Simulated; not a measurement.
The system is Cu3N.

```
Cu N
1.0
     3.80700    0.00000    0.00000
     0.00000    3.80700    0.00000
     0.00000    0.00000    3.80700
Cu N
3 1
Direct
  0.00000 0.00000 0.50000
  0.00000 0.50000 0.00000
  0.50000 0.00000 0.00000
  0.00000 0.00000 0.00000
```

Base run:

* Program: an electronic-structure code
* Functional: PBEsol
* Potentials or basis: all-electron LAPW, scalar-relativistic
* Cutoff: 410 eV (chosen from the basis error)
* Basis error allowed: 0.002 eV/atom
* k mesh: 7 × 7 × 7
* Occupations: fermi-dirac, width 0.05 eV
* Spin: no spin polarisation
* Hubbard terms: Cu d U = 2 eV

Its results: band gap on the k mesh 1.21 eV, indirect (least direct gap 1.62 eV); pressure -3.1 GPa.

Question: The run is repeated on the same cell with these changes: hubbard terms from Cu d U = 2 eV to none. What comes out?

Answer: Band gap on the k mesh 0.93 eV, indirect (least direct gap 1.31 eV); pressure -4.2 GPa.

The U term pushes filled and empty states of the shell apart.

Caveats: an odd mesh through Γ misses points on the zone boundary, where band edges often lie; the density of states is complete only up to the lowest level of the last band computed; U is the effective U less J, on atomic orbitals that reach past the spheres (some runs).

Timing: of two timed runs behind this (inputs of 4 atoms), the shorter needed 12 s of wall time and the longer 15 s, on 2 threads of Arm Neoverse V2. Launch command: `dft run input.yaml --threads 2 --pin off --max-ram 8192MiB --backend cpu --events-out ev --progress --plain --runs-dir out`. The hosts were shared, and the program was a development build.
